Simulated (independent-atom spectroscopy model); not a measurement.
## Li₂MnBr₄: photoelectron survey

Material: Li₂MnBr₄, density 3.904 g/cm³ (from a DFT-relaxed cell). Simulated survey. Each area is atoms × Dirac-Hartree-Slater cross section × dipole angular factor (unpolarised light) × TPP-2M mean free path, with flat transmission and tabulated elemental binding energies, so there are no chemical shifts. The TPP-2M gap parameter is set to 0, which shortens the paths if the solid is an insulator. At this photon energy non-dipole terms are ignored and TPP-2M is extrapolated. Listed are full shells bound by more than 14 eV, with kinetic energy above 150 eV and area above 1 % of the strongest (a doublet is listed only if both partners pass the cuts on binding and kinetic energy, and then whole if its stronger partner passes 1 %); Auger lines and the 2s levels of N, O and F are left out, and shallow levels are bands in real solids.

Conditions: photon energy 5414.7 eV, 54.7° between source and analyser.

Peaks as binding energy (eV) (assignment, relative intensity): 27.0 (Br 4s, 2.0), 47.2 (Mn 3p, 1.2), 69.0 (Br 3d5/2, 2.2), 70.0 (Br 3d3/2, 1.5), 82.3 (Mn 3s, 1.5), 182.0 (Br 3p3/2, 16.9), 189.0 (Br 3p1/2, 9.2), 257.0 (Br 3s, 17.0), 638.7 (Mn 2p3/2, 5.7), 649.9 (Mn 2p1/2, 3.0), 769.1 (Mn 2s, 9.4), 1550.0 (Br 2p3/2, 100.0), 1596.0 (Br 2p1/2, 54.0), 1782.0 (Br 2s, 77.6).

No peak is listed for Li: its lines are not excited, lie outside the range or fall under the cut.
